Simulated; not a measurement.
# Nb2N: trial inputs

The task: vary one input for Nb2N at random, run each variation, and where one fails, undo its changes one group at a time.

Computed with an electronic-structure code (DFT PBE, scalar-relativistic, plane waves, PAW for the reference; the trials change it, as their inputs show, unless a step's input says otherwise).

13 further runs of the same task are left out: 7 that didn't finish, 6 set aside as unsound or not needed.

**1. The starting structure**

Symmetry: P-3m1, No. 164, trigonal system. Conventional cell: a = 3.157 Å, b = 3.157 Å, c = 4.857 Å, α = 90.00°, β = 90.00°, γ = 120.00°. Nb (site symmetry 3m) has 3 N at 2.18 Å as nearest neighbours. N (site symmetry -3m) has 6 Nb at 2.18 Å as nearest neighbours.

Structure file:

```
Nb N
1.0
     3.15742    0.00000    0.00000
    -1.57871    2.73441    0.00000
     0.00000    0.00000    4.85669
Nb N
2 1
Direct
  0.66667 0.33333 0.25242
  0.33333 0.66667 0.74758
  0.00000 0.00000 0.50000
```

The structure comes from the Materials Project (structure only); it is used as listed.

**2. The reference run**

The input, input.yaml:

```yaml
crystal:
  lattice:
    - [3.1574200603, 0.0, 0.0]
    - [-1.5787100301, 2.7344059826, 0.0]
    - [0.0, 0.0, 4.856693]
  atoms:
    - { symbol: Nb, position: [0.66666667, 0.33333333, 0.25242] }
    - { symbol: Nb, position: [0.33333333, 0.66666667, 0.74758] }
    - { symbol: "N", position: [0.0, 0.0, 0.5] }
basis:
  ecutwfc: 420
kpoints:
  mp_grid: { grid: [6, 6, 4] }
hamiltonian:
  xc: pbe
scf:
  occupations: { method: gaussian, width: 0.1 }
output:
  forces: true
  stress: true
  eigenvalues: true
```

On the command line:

```
$ dft run input.yaml --threads 1 --pin off --max-ram 1331MiB --backend cpu --events-out ev --progress --plain --runs-dir out
```

Output (excerpt; [...] marks lines left out):

```text
Warning: RAYON_NUM_THREADS=1 ignored (pool sized by the plan → 1); use --threads N
[...]
Pseudopotentials: kind: paw
Pseudopotential: Nb, paw, valence charge 13, recommended cutoff 420 eV (normal), Nb.paw
Pseudopotential: N, paw, valence charge 5, recommended cutoff 420 eV (normal), N.paw
Functional definition: PBE
[...]
Crystal: 3 atoms, lattice volume = 41.931 Å³
Basis set: ecut = 420 eV, 797 PW (Γ), exchange–correlation on 48×48×72 points (8 copies of the dense FFT grid, shifted against one another)
Bands: 20, of which v1, the nominal top of the filled ones, is band 16 counted from 1 (15 counted from 0)
Symmetry: 12 space group operations
Space group: P-3m1 (ITA 164), of the structure as read, at distance tolerance 3.5e-5 Å
k-points: 24 of 144
[...]
SCF iter   1: F=—  HF=-9491.008135 eV  |F-HF|=—  |Δ(HF+E_count)|=         —  Δρ=4.51e-3  dr2=4.32e-3  ethr=1.77e-3  ⟨swp⟩=5.1  Hψ=2124  notcnv=0
[...]
SCF iter   6: F=-9491.008119 eV  HF=-9491.008119 eV  |F-HF|=5.40e-9  |Δ(HF+E_count)|=   7.45e-9  Δρ=5.18e-6  dr2=1.33e-8  ethr=3.23e-10  ⟨swp⟩=4.9  Hψ=1587  notcnv=0
[...]
SCF converged after 6 iterations
Free energy (F): -9491.008119 eV
[...]
E sigma→0 (E₀):  -9491.004150 eV
Entropy (-TS):   -0.007938 eV (-2.646 meV/atom)
Fermi energy:    17.926794 eV
[...]
--- Forces (eV/Å), atoms counted from 1 ---
  atom   1  Nb     0.00000000    -0.00000000     0.33083833
  atom   2  Nb    -0.00000000     0.00000000    -0.33083833
  atom   3  N      0.00000000    -0.00000000     0.00000000
[...]
--- Stress (GPa, compression-positive) ---
       -3.455176       0.000000      -0.000000
        0.000000      -3.455176      -0.000000
       -0.000000      -0.000000      -2.849340
  P = ⅓ Tr σ = -3.2532 GPa (-32.532 kbar)
--- Band table (eV; the first three rows and the last of 24) ---
  k-point 0: bands = ["-37.6494", "-37.4826", "-14.2426", "-13.4482", "-13.4482", "-13.3081", "-13.3081", "-13.1531", "1.6321", "10.6382", "12.1537", "12.1537", "14.5944", "17.4804", "17.5722", "17.5722", "17.9624", "17.9624", "18.5356", "19.0543"]
[...]
```

Run time: 1.1 s. Hardware: 1 thread of an x86-64 CPU, shared host; peak memory 0.43 GiB.

This run gives -3163.6680 eV/atom at zero smearing, pressure -3.25 GPa, largest force 0.331 eV/Å and no gap on the mesh.

**3. Reference input and run again, on other settings**

input.yaml: that of step 2 with these lines changed.

```diff
@@ -12,3 +12,3 @@
 kpoints:
-  mp_grid: { grid: [6, 6, 4] }
+  mp_grid: { grid: [9, 9, 6] }
 hamiltonian:
```

On the command line:

```
$ dft run input.yaml --threads 1 --pin off --max-ram 1331MiB --backend cpu --events-out ev --progress --plain --runs-dir out
```

Output (excerpt; [...] marks lines left out):

```text
Warning: RAYON_NUM_THREADS=1 ignored (pool sized by the plan → 1); use --threads N
[...]
Pseudopotentials: kind: paw
Pseudopotential: Nb, paw, valence charge 13, recommended cutoff 420 eV (normal), Nb.paw
Pseudopotential: N, paw, valence charge 5, recommended cutoff 420 eV (normal), N.paw
Functional definition: PBE
[...]
Crystal: 3 atoms, lattice volume = 41.931 Å³
Basis set: ecut = 420 eV, 797 PW (Γ), exchange–correlation on 48×48×72 points (8 copies of the dense FFT grid, shifted against one another)
Bands: 20, of which v1, the nominal top of the filled ones, is band 16 counted from 1 (15 counted from 0)
Symmetry: 12 space group operations
Space group: P-3m1 (ITA 164), of the structure as read, at distance tolerance 3.5e-5 Å
k-points: 62 of 486
[...]
SCF iter   1: F=—  HF=-9491.014729 eV  |F-HF|=—  |Δ(HF+E_count)|=         —  Δρ=4.79e-3  dr2=5.00e-3  ethr=1.77e-3  ⟨swp⟩=5.1  Hψ=5503  notcnv=0
[...]
SCF iter   6: F=-9491.014506 eV  HF=-9491.014506 eV  |F-HF|=8.73e-9  |Δ(HF+E_count)|=   3.19e-8  Δρ=6.80e-6  dr2=2.22e-8  ethr=3.23e-10  ⟨swp⟩=5.1  Hψ=4271  notcnv=0
[...]
SCF converged after 6 iterations
Free energy (F): -9491.014506 eV
[...]
E sigma→0 (E₀):  -9491.011811 eV
Entropy (-TS):   -0.005391 eV (-1.797 meV/atom)
Fermi energy:    17.888588 eV
[...]
--- Forces (eV/Å), atoms counted from 1 ---
  atom   1  Nb     0.00000000    -0.00000000     0.30112737
  atom   2  Nb    -0.00000000     0.00000000    -0.30112737
  atom   3  N     -0.00000000    -0.00000000     0.00000000
[...]
--- Stress (GPa, compression-positive) ---
       -3.904619       0.000000      -0.000000
        0.000000      -3.904619       0.000000
       -0.000000       0.000000      -2.426132
  P = ⅓ Tr σ = -3.4118 GPa (-34.118 kbar)
--- Band table (eV; the first three rows and the last of 62) ---
  k-point 0: bands = ["-37.6499", "-37.4832", "-14.2379", "-13.4511", "-13.4511", "-13.3111", "-13.3111", "-13.1485", "1.6451", "10.6457", "12.1641", "12.1641", "14.5884", "17.4835", "17.5721", "17.5721", "17.9629", "17.9629", "18.5420", "19.0528"]
[...]
```

It took 2.4 s on 1 thread of an x86-64 CPU, shared host; peak memory 0.46 GiB.

Result: -3163.6706 eV/atom at zero smearing, pressure -3.41 GPa, largest force 0.301 eV/Å and no gap on the mesh.

The inputs are trials, many of them unsound on purpose. Their numbers show the effect of the settings and aren't properties of the material. Energies are extrapolated to zero smearing. Many trials also carry a cap on SCF cycles, which stays when other changes are undone.

**4. Trial 1**

The input, input.yaml:

```yaml
crystal:
  lattice:
    - [-1.5787100301, 2.7344059826, 0.0]
    - [3.1574200603, 0.0, 0.0]
    - [0.0, 0.0, 4.856693]
  atoms:
    - { symbol: Nb, position: [0.3333333333, 0.6666666667, 0.25242] }
    - { symbol: Nb, position: [0.6666666667, 0.3333333333, 0.74758] }
    - { symbol: "N", position: [0.0, 0.0, 0.5] }
basis:
  ecutwfc: 420
kpoints:
  mp_grid: { grid: [9, 9, 6] }
hamiltonian:
  xc: pbe
scf:
  occupations: { method: tetrahedron }
  max_iter: 50
output:
  forces: true
  stress: true
  eigenvalues: true
```

On the command line:

```
$ dft run input.yaml --threads 1 --pin off --max-ram 1331MiB --backend cpu --events-out ev --progress --plain --runs-dir out
```

Output (excerpt; [...] marks lines left out):

```text
Warning: output.forces, output.stress, relax.cell or npt_langevin: where a Kohn–Sham band that disperses or a degenerate level is filled in part under the method tetrahedron, the forces or the stress that this run publishes need not agree with its energy (scf.occupations.method in the [...]
Warning: RAYON_NUM_THREADS=1 ignored (pool sized by the plan → 1); use --threads N
[...]
Pseudopotentials: kind: paw
Pseudopotential: Nb, paw, valence charge 13, recommended cutoff 420 eV (normal), Nb.paw
Pseudopotential: N, paw, valence charge 5, recommended cutoff 420 eV (normal), N.paw
Functional definition: PBE
[...]
Crystal: 3 atoms, lattice volume = 41.931 Å³
Basis set: ecut = 420 eV, 797 PW (Γ), exchange–correlation on 48×48×72 points (8 copies of the dense FFT grid, shifted against one another)
Bands: 20, of which v1, the nominal top of the filled ones, is band 16 counted from 1 (15 counted from 0)
Symmetry: 12 space group operations
Space group: P-3m1 (ITA 164), of the structure as read, at distance tolerance 3.5e-5 Å
k-points: 62 of 486
[...]
SCF converged after 6 iterations
Stability not checked: this state was not tested for a lower state beside it, because cold or Methfessel-Paxton smearing, or corrected tetrahedra, fill the levels in a way that the test cannot read (fill_not_monotonic; see scf.lower_state_search)
Free energy (F): -9491.008165 eV
[...]
E sigma→0 (E₀):  -9491.008165 eV
Entropy (-TS):   0.000023 eV (0.008 meV/atom)
Fermi energy:    17.923462 eV
[...]
--- Forces (eV/Å), atoms counted from 1 ---
  atom   1  Nb    -0.00000000    -0.00000000     0.30322042
  atom   2  Nb     0.00000000     0.00000000    -0.30322042
  atom   3  N      0.00000000    -0.00000000     0.00000000
[...]
--- Stress (GPa, compression-positive) ---
       -3.418886       0.000000       0.000000
        0.000000      -3.418886       0.000000
        0.000000       0.000000      -3.367870
  P = ⅓ Tr σ = -3.4019 GPa (-34.019 kbar)
--- Band table (eV; the first three rows and the last of 62) ---
  k-point 0: bands = ["-37.6485", "-37.4817", "-14.2387", "-13.4488", "-13.4488", "-13.3087", "-13.3087", "-13.1492", "1.6411", "10.6437", "12.1612", "12.1612", "14.5895", "17.4832", "17.5731", "17.5731", "17.9631", "17.9631", "18.5398", "19.0538"]
[...]
```

It took 2.4 s on 1 thread of an x86-64 CPU, shared host; peak memory 0.46 GiB.

The run converges in 6 SCF iterations on 62 irreducible k-points: energy 1.22 meV per atom above the reference, pressure -3.40 GPa, largest force 0.303 eV/Å, no gap on the mesh. It warns that forces and stress under tetrahedra may miss the energy's slope.

**5. Trial 2**

The input, input.yaml:

```yaml
crystal:
  lattice:
    - [3.1574200603, 0.0, 0.0]
    - [-1.5787100301, 2.7344059826, 0.0]
    - [0.0, 0.0, 4.856693]
  atoms:
    - { symbol: Nb, position: [0.9946666667, 1.1013333333, 0.38842] }
    - { symbol: Nb, position: [0.6613333333, 1.4346666667, 0.88358] }
    - { symbol: "N", position: [0.328, 0.768, 0.636] }
basis:
  ecutwfc: 420
kpoints:
  mp_grid: { grid: [9, 9, 6], kspacing: 0.4 }
hamiltonian:
  xc: pbe
scf:
  occupations: { method: gaussian, width: 0.1 }
  max_iter: 64
output:
  forces: true
  stress: true
  eigenvalues: true
```

On the command line:

```
$ dft run input.yaml --threads 1 --pin off --max-ram 1331MiB --backend cpu --events-out ev --progress --plain --runs-dir out
```

Output:

```text
Error: invalid value for `kpoints.mp_grid.kspacing`: mutually exclusive with `grid` — set one or the other
```

Wall time 0.06 s (1 thread, shared host); peak memory 0.12 GiB.

The program refuses the input.

**6. Trial 2, with the k-points set back**

input.yaml: that of step 5 with these lines changed.

```diff
@@ -12,3 +12,3 @@
 kpoints:
-  mp_grid: { grid: [9, 9, 6], kspacing: 0.4 }
+  mp_grid: { grid: [9, 9, 6] }
 hamiltonian:
```

On the command line:

```
$ dft run input.yaml --threads 1 --pin off --max-ram 1331MiB --backend cpu --events-out ev --progress --plain --runs-dir out
```

Output (excerpt; [...] marks lines left out):

```text
Warning: RAYON_NUM_THREADS=1 ignored (pool sized by the plan → 1); use --threads N
[...]
Pseudopotentials: kind: paw
Pseudopotential: Nb, paw, valence charge 13, recommended cutoff 420 eV (normal), Nb.paw
Pseudopotential: N, paw, valence charge 5, recommended cutoff 420 eV (normal), N.paw
Functional definition: PBE
[...]
Crystal: 3 atoms, lattice volume = 41.931 Å³
Basis set: ecut = 420 eV, 797 PW (Γ), exchange–correlation on 48×48×72 points (8 copies of the dense FFT grid, shifted against one another)
Bands: 20, of which v1, the nominal top of the filled ones, is band 16 counted from 1 (15 counted from 0)
Symmetry: 12 space group operations
Space group: P-3m1 (ITA 164), of the structure as read, at distance tolerance 3.5e-5 Å
k-points: 62 of 486
[...]
SCF iter   1: F=—  HF=-9491.014730 eV  |F-HF|=—  |Δ(HF+E_count)|=         —  Δρ=4.79e-3  dr2=5.00e-3  ethr=1.77e-3  ⟨swp⟩=5.1  Hψ=5502  notcnv=0
[...]
SCF iter   6: F=-9491.014506 eV  HF=-9491.014506 eV  |F-HF|=8.56e-9  |Δ(HF+E_count)|=   3.19e-8  Δρ=6.76e-6  dr2=2.19e-8  ethr=3.23e-10  ⟨swp⟩=5.1  Hψ=4270  notcnv=0
[...]
SCF converged after 6 iterations
Free energy (F): -9491.014506 eV
[...]
E sigma→0 (E₀):  -9491.011811 eV
Entropy (-TS):   -0.005391 eV (-1.797 meV/atom)
Fermi energy:    17.888588 eV
[...]
--- Forces (eV/Å), atoms counted from 1 ---
  atom   1  Nb    -0.00000000    -0.00000000     0.30112627
  atom   2  Nb    -0.00000000     0.00000000    -0.30112627
  atom   3  N      0.00000000     0.00000000     0.00000000
[...]
--- Stress (GPa, compression-positive) ---
       -3.904615       0.000000      -0.000000
        0.000000      -3.904615       0.000000
       -0.000000       0.000000      -2.426128
  P = ⅓ Tr σ = -3.4118 GPa (-34.118 kbar)
--- Band table (eV; the first three rows and the last of 62) ---
  k-point 0: bands = ["-37.6499", "-37.4832", "-14.2379", "-13.4511", "-13.4511", "-13.3111", "-13.3111", "-13.1485", "1.6451", "10.6457", "12.1641", "12.1641", "14.5884", "17.4835", "17.5721", "17.5721", "17.9629", "17.9629", "18.5420", "19.0528"]
[...]
```

Wall time 2.3 s (1 thread of an x86-64 CPU, shared host); peak memory 0.46 GiB.

The run converges in 6 SCF iterations on 62 irreducible k-points: the reference's energy to 0.01 meV per atom, pressure -3.41 GPa, largest force 0.301 eV/Å, no gap on the mesh.

**7. Trial 3**

The input, input.yaml:

```yaml
crystal:
  lattice:
    - [3.1574200603, 0.0, 0.0]
    - [-1.5787100301, 2.7344059826, 0.0]
    - [0.0, 0.0, 4.856693]
  atoms:
    - { symbol: Nb, position: [0.6666666667, 0.3333333333, 0.25242] }
    - { symbol: Nb, position: [0.3333333333, 0.6666666667, 0.74758] }
    - { symbol: "N", position: [0.0, 0.0, 0.5] }
basis:
  ecutwfc: "24 Ry"
kpoints:
  mp_grid: { grid: [8, 5, 6] }
hamiltonian:
  xc: blyp
  dispersion: d3bj
scf:
  occupations: { method: tetrahedron_uncorrected }
  max_iter: 87
output:
  forces: true
  stress: true
  eigenvalues: true
  dos: {}
accuracy: low
magnetization:
  magnetic_field: [0, 0, 5]
```

On the command line:

```
$ dft run input.yaml --threads 1 --pin off --max-ram 1331MiB --backend cpu --events-out ev --progress --plain --runs-dir out
```

Output:

```text
Error: inconsistent input (magnetization.spin_polarized): false but per-atom `spin:`, `per_species`, `initial_magnetization`, `magnetic_field`, or `spin_locking` is set
```

It took 0.02 s on 1 thread, shared host; peak memory 0.05 GiB.

The program refuses the input.

**8. Trial 3, with the spin settings set back**

input.yaml: that of step 7 with these lines changed.

```diff
@@ -25,3 +25 @@
 accuracy: low
-magnetization:
-  magnetic_field: [0, 0, 5]
```

On the command line:

```
$ dft run input.yaml --threads 1 --pin off --max-ram 1331MiB --backend cpu --events-out ev --progress --plain --runs-dir out
```

Output (excerpt; [...] marks lines left out):

```text
Warning: basis.ecutwfc = 326.536634951856 eV is below the records' recommended 420 eV, and the density's cutoff is lower with it unless basis.ecutrho_ratio is high enough to keep the records' density cutoff: compare with a run at a higher cutoff
Warning: crystal.symmetry: narrowed to the stabiliser of the k-point mesh — unitary ops 12 → 2; excluded 10 operations that carry a point of the 8×5×6 mesh (shift [0, 0, 0]) off the mesh (the run samples exactly the mesh kpoints.mp_grid names, as under crystal.symmetry.detect: false, and [...]
Warning: RAYON_NUM_THREADS=1 ignored (pool sized by the plan → 1); use --threads N
[...]
Pseudopotentials: kind: paw
Pseudopotential: Nb, paw, valence charge 13, recommended cutoff 420 eV (normal), Nb.paw
Pseudopotential: N, paw, valence charge 5, recommended cutoff 420 eV (normal), N.paw
Functional definition: BLYP
[...]
Crystal: 3 atoms, lattice volume = 41.931 Å³
Basis set: ecut = 326.536634951856 eV, 567 PW (Γ), exchange–correlation on 40×40×60 points (8 copies of the dense FFT grid, shifted against one another)
Bands: 20, of which v1, the nominal top of the filled ones, is band 16 counted from 1 (15 counted from 0)
Symmetry: 2 space group operations
k-points: 122 of 240
[...]
SCF iter   1: F=—  HF=-9521.468947 eV  |F-HF|=—  |Δ(HF+E_count)|=         —  Δρ=1.79e-2  dr2=1.39e-1  ethr=1.77e-3  ⟨swp⟩=6.0  Hψ=10890  notcnv=0
[...]
SCF iter   7: F=-9521.439016 eV  HF=-9521.439016 eV  |F-HF|=7.93e-9  |Δ(HF+E_count)|=   9.54e-8  Δρ=7.09e-6  dr2=2.19e-8  ethr=3.23e-10  ⟨swp⟩=4.1  Hψ=7780  notcnv=0
[...]
SCF converged after 7 iterations
Free energy (F): -9521.439016 eV
[...]
E sigma→0 (E₀):  -9521.439016 eV
Entropy (-TS):   -0.001253 eV (-0.418 meV/atom)
Fermi energy:    18.418424 eV
[...]
--- Forces (eV/Å), atoms counted from 1 ---
  atom   1  Nb     0.04769200    -0.00263273    -0.19750018
  atom   2  Nb    -0.04769200     0.00263273     0.19750018
  atom   3  N      0.00000000     0.00000000     0.00000000
[...]
--- Stress (GPa, compression-positive) ---
       -8.655374      -0.118231      -0.234472
       -0.118231      -8.551523      -0.153109
       -0.234473      -0.153109      -9.007935
  P = ⅓ Tr σ = -8.7383 GPa (-87.383 kbar)
--- Band table (eV; the first three rows and the last of 122) ---
  k-point 0: bands = ["-37.2441", "-37.0794", "-13.8114", "-13.0374", "-13.0356", "-12.8987", "-12.8971", "-12.7387", "2.1726", "11.2313", "12.6716", "12.6737", "15.2265", "17.9888", "18.0665", "18.0680", "18.4375", "18.4406", "19.0118", "19.4925"]
[...]
```

Run time: 3.7 s. Hardware: 1 thread of an x86-64 CPU, shared host; peak memory 0.46 GiB.

The run converges in 7 SCF iterations on 122 irreducible k-points: pressure -8.74 GPa, largest force 0.203 eV/Å, no gap on the mesh. It warns that the cutoff lies under the recommended one; that the mesh lowers the symmetry. Forces of this functional on these PAW sets can be off by 10 %.

**9. Trial 4**

The input, input.yaml:

```yaml
crystal:
  lattice:
    - [3.1574200603, 0.0, 0.0]
    - [-1.5787100301, 2.7344059826, 0.0]
    - [0.0, 0.0, 4.856693]
  atoms:
    - { symbol: Nb, position: [0.6666666667, 0.3333333333, 0.25242] }
    - { symbol: Nb, position: [0.3333333333, 0.6666666667, 0.74758] }
    - { symbol: "N", position: [0.0, 0.0, 0.5] }
  symmetry: { detect: true }
basis:
  ecutwfc: 420
kpoints:
  mp_grid: { grid: [9, 9, 6] }
hamiltonian:
  xc: pbe
scf:
  occupations: { method: gaussian, width: 0.1 }
  n_extra_bands: 5
output:
  forces: true
  stress: true
  eigenvalues: true
```

On the command line:

```
$ dft run input.yaml --threads 1 --pin off --max-ram 1331MiB --backend cpu --events-out ev --progress --plain --runs-dir out
```

Output (excerpt; [...] marks lines left out):

```text
Warning: RAYON_NUM_THREADS=1 ignored (pool sized by the plan → 1); use --threads N
scf.n_extra_bands = 5 over 16 filled bands (N_el = 31.0): the run solves 21 bands
[...]
Pseudopotentials: kind: paw
Pseudopotential: Nb, paw, valence charge 13, recommended cutoff 420 eV (normal), Nb.paw
Pseudopotential: N, paw, valence charge 5, recommended cutoff 420 eV (normal), N.paw
Functional definition: PBE
[...]
Crystal: 3 atoms, lattice volume = 41.931 Å³
Basis set: ecut = 420 eV, 797 PW (Γ), exchange–correlation on 48×48×72 points (8 copies of the dense FFT grid, shifted against one another)
Bands: 21, of which v1, the nominal top of the filled ones, is band 16 counted from 1 (15 counted from 0)
Symmetry: 12 space group operations
Space group: P-3m1 (ITA 164), of the structure as read, at distance tolerance 3.5e-5 Å
k-points: 62 of 486
[...]
SCF iter   1: F=—  HF=-9491.014754 eV  |F-HF|=—  |Δ(HF+E_count)|=         —  Δρ=4.80e-3  dr2=5.01e-3  ethr=1.77e-3  ⟨swp⟩=5.0  Hψ=5768  notcnv=0
[...]
SCF iter   6: F=-9491.014506 eV  HF=-9491.014506 eV  |F-HF|=8.12e-9  |Δ(HF+E_count)|=   3.20e-8  Δρ=6.27e-6  dr2=1.87e-8  ethr=3.23e-10  ⟨swp⟩=6.5  Hψ=4620  notcnv=0
[...]
SCF converged after 6 iterations
Free energy (F): -9491.014506 eV
[...]
E sigma→0 (E₀):  -9491.011811 eV
Entropy (-TS):   -0.005391 eV (-1.797 meV/atom)
Fermi energy:    17.888590 eV
[...]
--- Forces (eV/Å), atoms counted from 1 ---
  atom   1  Nb     0.00000000    -0.00000000     0.30112034
  atom   2  Nb     0.00000000     0.00000000    -0.30112034
  atom   3  N      0.00000000     0.00000000     0.00000000
[...]
--- Stress (GPa, compression-positive) ---
       -3.904605       0.000000      -0.000000
        0.000000      -3.904605       0.000000
       -0.000000       0.000000      -2.426112
  P = ⅓ Tr σ = -3.4118 GPa (-34.118 kbar)
--- Band table (eV; the first three rows and the last of 62) ---
[... band rows left out ...]
[...]
```

It took 2.2 s on 1 thread of an x86-64 CPU, shared host; peak memory 0.46 GiB.

The run converges in 6 SCF iterations on 62 irreducible k-points: the reference's energy to 0.01 meV per atom, pressure -3.41 GPa, largest force 0.301 eV/Å, no gap on the mesh.

(Part 1 of 2 ends here.)
